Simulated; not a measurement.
## Sb: the effect of functional

Sb:

```xyz
1
Lattice="0.0000 2.4024 2.4024 2.4024 0.0000 2.4024 2.4024 2.4024 0.0000" Properties=species:S:1:pos:R:3 pbc="T T T"
Sb    0.0000    0.0000    0.0000
```

This isn't the form of Sb at room conditions, which is rhombohedral.

The cell isn't the ideal one: volume scaled by 1.04.

Alike in all runs:

| Quantity | Value |
| --- | --- |
| Program | unnamed code |
| Task | single point |
| Potentials or basis | all-electron LAPW, scalar-relativistic |
| Basis error allowed | 0.001 eV/atom |
| k mesh | 10 × 10 × 10 |
| Occupations | fermi-dirac, width 0.05 eV |
| Spin | no spin polarisation |

```csv
functional,cutoff,pressure (GPa)
LDA,151 eV (chosen from the basis error),-4.4
PBEsol,150 eV (chosen from the basis error),-3.4
r2SCAN,150 eV (chosen from the basis error),?
```

What does the run with functional r2SCAN give?

Pressure -1.2 GPa.

Wall times: LDA single point, 2.9 s; PBEsol single point, 3 s; r2SCAN single point, 4.8 s. They ran on one thread of Arm Neoverse V1. This isn't a like-for-like benchmark. The hosts were shared, so the times are rough. The program was a development build.
